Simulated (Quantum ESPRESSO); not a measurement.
# Nb3Rh4: work function with PBE

Slab: Nb3Rh4, a slab with vacuum.

```xyz
7
Lattice="2.8420 0.0000 0.0000 0.0000 2.8420 0.0000 0.0000 0.0000 26.4270" Properties=species:S:1:pos:R:3 pbc="T T T"
Rh    1.4210    1.4210    7.5000
Nb    0.0000    0.0000    9.4045
Rh    1.4210    1.4210   11.3090
Nb    0.0000    0.0000   13.2135
Rh    1.4210    1.4210   15.1180
Nb    0.0000    0.0000   17.0225
Rh    1.4210    1.4210   18.9270
```

```
Program                    : Quantum ESPRESSO 7.5
Task                       : work function
Functional                 : PBE
Potentials or basis        : PseudoDojo 0.4.1 SR PBE standard
Cutoff                     : 1197 eV
Density cutoff             : 4789 eV
k mesh                     : 9 × 9 × 1
Occupations                : fermi-dirac, width 0.05 eV
Spin                       : no spin polarisation
Boundary across the vacuum : none
Mixing mode                : local-TF
Mixing beta                : 0.3
Most SCF iterations        : 150
SCF threshold              : 7e-09 Ry
```

```json
{"Largest force": "1.076 eV/Å", "Band gap on the k mesh": "none (metal or under the smearing width)", "Work function of the upper face": "4.42 eV", "Work function of the lower face": "4.42 eV"}
```

Forces in eV/Å, atoms in the order of the input:
```
Rh   0.000  0.000  0.649
Nb   0.000  0.000 -1.076
Rh   0.000  0.000  0.086
Nb   0.000  0.000  0.000
Rh   0.000  0.000 -0.086
Nb   0.000  0.000  1.076
Rh   0.000  0.000 -0.649
```

Levels at points of the mesh, in eV from the Fermi level:
| k point | band 50 | band 51 | band 52 | band 53 | band 54 | band 55 | band 56 | band 57 | band 58 | band 59 |
| --- | --- | --- | --- | --- | --- | --- | --- | --- | --- | --- |
| (0.00, 0.00, 0.00) | -0.91 | -0.87 | -0.87 | -0.67 | -0.59 | 0.03 | 0.16 | 0.16 | 0.86 | 1.58 |

Wall time 6.1 min on 2 MPI ranks on Arm Neoverse V2, with other jobs on the host, peak memory 0.92 GiB a rank.
